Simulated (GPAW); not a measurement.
# Moving the functional in TiTeSe

```yaml
crystal:
  lattice:
    - [3.68513, 0.00000, 0.00000]
    - [-1.84256, 3.19141, 0.00000]
    - [0.00000, 0.00000, 6.63475]
  atoms:
    - { symbol: Te, position: [0.66667, 0.33333, 0.25167] }
    - { symbol: Se, position: [0.33333, 0.66667, 0.76962] }
    - { symbol: Ti, position: [0.00000, 0.00000, 0.97872] }
```

The cell comes from a database or a generator and needn't be the stable form of this composition.

Kept alike: task band structure; k mesh 7 × 7 × 4; occupations fermi-dirac, width 0.05 eV; no spin polarisation. Program: GPAW, potentials by row: the program's PAW data sets (release 1.2.1) made for this functional (LDA); PAW data sets generated for this functional (PBEsol); GPAW PAW data sets (gpaw-data 1.2.1) (r2SCAN on files made for PBE), cutoff 600 eV. The mesh is that of the run's cell of 3 atoms. No spin-orbit coupling.

| functional | pressure (GPa) |
| --- | --- |
| LDA | -4.81 |
| PBEsol | -2.81 |
| r2SCAN | -0.25 |

Pressure is positive in compression; the values hold the error of the finite cutoff, so their zero can differ a little from the energy's minimum. For a metal such a mesh leaves the last digits unconverged.

The pressure runs from -4.81 (LDA) to -0.25 GPa (r2SCAN).

Wall times with 3 atoms in the input: LDA band structure, 76 s; PBEsol band structure, 78 s; r2SCAN band structure, 4.3 min. They ran on one thread of Arm Neoverse V2. This isn't a like-for-like benchmark. The hosts were shared, so the times are rough.
